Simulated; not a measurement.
VH under changes of volume

One of the cells (7.997 Å³/atom); the others are scaled copies at fixed shape and fractional positions:

```
CELL_PARAMETERS angstrom
2.73558 0.00000 0.00000
-1.36779 2.36908 0.00000
0.00000 0.00000 4.93597
ATOMIC_POSITIONS crystal
V 0.00000 0.00000 0.50000
V 0.00000 0.00000 0.00000
H 0.33333 0.66667 0.25000
H 0.66667 0.33333 0.75000
```

The cell comes from a database or a generator and needn't be the stable form of this composition.

* Program: an electronic-structure code
* Functional: PBE
* Potentials or basis: built-in PAW
* Cutoff: 420 eV (not typed: the program's choice for these potentials)
* k mesh: 11 × 11 × 6
* Occupations: fermi-dirac, width 0.05 eV
* Spin: collinear spin, ferromagnetic start
* Starting moments: [2.0, 2.0, 0.0, 0.0] μB

| volume (Å³/atom) | energy over the lowest point (meV/atom) | pressure (GPa) |
| --- | --- | --- |
| 7.517 | 14.97 | 11.2 |
| 7.677 | 6.03 | 6.9 |
| 7.837 | 1.17 | 3.1 |
| 7.997 | 0.00 | -0.4 |
| 8.157 | ? | ? |
| 8.317 | 7.35 | -6.5 |
| 8.477 | 15.28 | -9.1 |

Problem. What does the run at 8.157 Å³/atom give?

Solution. Energy over the lowest point 2.16 meV/atom; pressure -3.6 GPa.

Worked out: A Birch-Murnaghan fit of order 3 (a polynomial in V^(-2/3)) to the other rows has its minimum at 7.97 Å³/atom with B0 = V·E''(V) = 169 GPa and B' = 4.0 at fixed shape and positions, which overstates the stiffness. It gives 2.16 meV/atom at 8.157 Å³/atom, against the run's 2.16, and -dE/dV = -3.7 GPa, against -3.6.

Energies are extrapolated to zero smearing.

Caveats: the starting moments weren't kept.

Cost: 7 timed runs behind this (PBE single point; inputs of 4 atoms) took 6.8 to 8.5 s of wall time each (median 7.2 s), on 2 threads of Intel Xeon at 2.5 GHz (Skylake/Cascade Lake). Launch command: `dft run input.yaml --threads 2 --pin off --max-ram 5120MiB --backend cpu --events-out ev --progress --plain --runs-dir out`. The hosts were shared, so the times are rough. The program was a development build.
